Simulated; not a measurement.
Crystal: NbRh.

```
Rh Nb
1.0
     2.84200    0.00000    0.00000
     0.00000    2.84200    0.00000
     0.00000    0.00000    3.80900
Rh Nb
1 1
Cartesian
  1.4210 1.4210 1.9045
  0.0000 0.0000 0.0000
```

* Program: an electronic-structure code
* Task: relaxation of cell and atoms
* Functional: PBE
* Dispersion: D4
* Potentials or basis: built-in PAW
* Cutoff: 420 eV (not typed: the program's choice for these potentials)
* k mesh: 9 × 9 × 7
* Occupations: fermi-dirac, width 0.05 eV
* Spin: no spin polarisation

At the start: volume 15.38 Å³/atom.

Task: Where does the relaxation end?

Result: It ends after 4 steps and the volume is 15.48 Å³/atom (+0.6 %); space group P4/mmm (No. 123, to 0.05 Å).

The path:
| step | energy change (eV) | largest force (eV/Å) | volume (Å³) |
| --- | --- | --- | --- |
| 1 | 0.0000 | 0.0000 | 30.77 |
| 2 | -0.0045 | 0.0000 | 30.95 |
| 3 | -0.0045 | 0.0000 | 30.96 |
| 4 | -0.0045 | 0.0000 | 30.96 |

Final structure:
```xyz
2
Lattice="2.8335 0.0000 0.0000 0.0000 2.8335 0.0000 0.0000 0.0000 3.8561" Properties=species:S:1:pos:R:3 pbc="T T T"
Rh    1.4168    1.4168    1.9280
Nb    0.0000    0.0000    0.0000
```

Caveat: the plane-wave basis is chosen anew once the cell has moved, so the energies of steps on either side of that aren't comparable; pairwise dispersion overbinds metals, which lowers pressure and volume.

The PBE+D4 cell relaxation behind this (2 atoms in its input) took 6.9 s of wall time on 2 threads of Arm Neoverse V1, with a peak memory of 0.33 GiB. Launch command: `dft run input.yaml --threads 2 --pin off --max-ram 5632MiB --backend cpu --events-out ev --progress --plain --runs-dir out`. The host was shared, and the program was a development build.
